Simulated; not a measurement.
# SnSb (Pm-3m): a single-point run

Wanted: a converged single-point run for SnSb (Pm-3m), and a check of what comes out. The structure is shown as the input types it.

Computed with an electronic-structure code (DFT PBE, scalar-relativistic, plane waves, PAW, unless a step's input says otherwise).

### 1 Starting point

The structure is cubic, space group Pm-3m (No. 221). The conventional cell has a = 3.502 Å, b = 3.502 Å, c = 3.502 Å, α = 90.00°, β = 90.00°, γ = 90.00°. Around Sn (site symmetry m-3m) lie 8 Sb at 3.03 Å. Sb (site symmetry m-3m) is surrounded by 8 Sn at 3.03 Å.

Coordinates:

```
Sn Sb
1.0
     3.50200    0.00000    0.00000
     0.00000    3.50200    0.00000
     0.00000    0.00000    3.50200
Sn Sb
1 1
Direct
  0.50000 0.50000 0.50000
  0.00000 0.00000 0.00000
```

### 2 Input and run

input.yaml

```yaml
crystal:
  lattice:
    - [3.5019988582, 0.0, 0.0]
    - [0.0, 3.5019988582, 0.0]
    - [0.0, 0.0, 3.5019988582]
  atoms:
    - { symbol: Sn, position: [0.5, 0.5, 0.5] }
    - { symbol: Sb, position: [0.0, 0.0, 0.0] }
basis:
  ecutwfc: 420
  ecutrho_ratio: 4
kpoints:
  mp_grid: { grid: [6, 6, 6] }
hamiltonian:
  xc: pbe
scf:
  occupations: { method: gaussian, width: 0.05 }
  convergence: { dr2_threshold: 1.0e-16 }
  max_iter: 60
output:
  forces: true
  stress: true
```

Command:

```bash
$ dft run input.yaml --threads 4 --pin off --max-ram 8192MiB --backend cpu --events-out ev --progress --plain --runs-dir out
```

Q: Will this input give a usable result? If not, why, and what should change?

This run ends as converged. It gives a pressure of 23 GPa, which is large; a structure far from rest gives such values too, whatever the setting.

The suspect setting: scf.convergence.dr2_threshold is 1.0e-16. What could go wrong: threshold needlessly tight. Once met, so tight a threshold does no harm; it costs cycles.

The test: delete scf.convergence.dr2_threshold (the default then holds).

Of two timed runs behind this (inputs of 2 atoms), the shorter needed 0.27 s of wall time and the longer 0.33 s, on 4 threads of Intel Xeon 6975P-C (Granite Rapids). Of these: PBE single point, 0.27 s. The hosts were shared, and the program was a development build.
